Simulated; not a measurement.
**Point defect: Na interstitial in ZnS**

Method: DFT PBE, scalar-relativistic, plane waves, PAW. Run with 420 eV cutoff, 2×2×2 k-mesh, Gaussian smearing of 0.01 eV, collinear spin in charge 0 alone.

Host crystal, relaxed:

```xyz
8
Lattice="3.8462 0.0000 0.0000 -1.9231 3.3309 0.0000 0.0000 0.0000 12.5887" Properties=species:S:1:pos:R:3 pbc="T T T"
Zn    1.9231    1.1103    9.4420
Zn    0.0000    2.2206    3.1477
Zn    0.0000    0.0000    6.2954
Zn    0.0000    0.0000    0.0011
S     1.9231    1.1103   11.8033
S     0.0000    2.2206    5.5090
S     0.0000    0.0000    8.6517
S     0.0000    0.0000    2.3574
```

Supercell of 32 atoms, rows in host cell vectors: 2 2 0; 0 -2 0; 0 0 -1. Atoms relax at the host's cell from a start displaced at random by 0.06 Å near the defect, so other minima may exist. The cell is small, so energies carry finite-size errors of tenths of an eV. The host's Kohn–Sham gap is 2.05 eV. Atoms are taken from and returned to the elements' standard states. Charged cells are corrected for image charges with the computed static dielectric tensor (mean 9.3) and aligned with the host's potential at far atoms (alignment terms reach 0.16 eV). No band-filling term is added, and the Fermi level counts from the host's valence band top.

Starting moments were lost in some runs.

Defect: Na interstitial at (0.250, 0.625, 0.615) of the host cell.

(1) What is the formation energy of the neutral defect?

(2) Does the neutral defect carry a moment, and how do its surroundings relax?

(3) Charges +1, 0 were computed. Which is stable where in the gap?

Results:

(1) 2.11 eV.

(2) It adds no moment. The nearest neighbours before are 1 S at 2.25 Å, 2 S at 2.28 Å, 2 Zn at 2.55 Å, 1 Zn at 2.58 Å, 1 S at 2.66 Å; after relaxation the atoms near the site are 3 S at 2.45 Å, 1 S at 2.46 Å, 3 Zn at 2.83 Å, 3 Zn at 2.85 Å; the largest move is 0.29 Å.

(3) Among the charges computed the stable one is +1 at the valence band top and stays so across the gap. In charge 0 the extra carrier would gain by moving to a band edge of the host, so it isn't bound in the gap. In charge 0 the cell has partly filled bands: a level of the defect may be part filled, the carrier may sit in the host's bands, or levels may cross between the k points, so transitions that involve it are doubtful. Other sites of the defect weren't tried. Levels between neighbouring charges: (+1/0) 2.53 eV.

Run times: 6 of the runs behind this needed 2.2 s to 5.9 min of wall time each (median 19 s), on 1 to 10 threads of Intel Xeon Platinum 8259CL (Skylake/Cascade Lake) or Intel Xeon at 2.5 GHz (Skylake/Cascade Lake), where recorded. For example: PBE single point (32 atoms), 13 s on 4 threads; PBE relaxation (2 runs, 33 atoms), 2.2 to 5.9 min each on 4 threads. Launch command of the longest: `dft run input.yaml --threads 4 --pin off --max-ram 10240MiB --backend cpu --events-out ev --progress --plain --runs-dir out`. Each time covers all that its run computed. Some machines were shared with other jobs. The program was a development build.
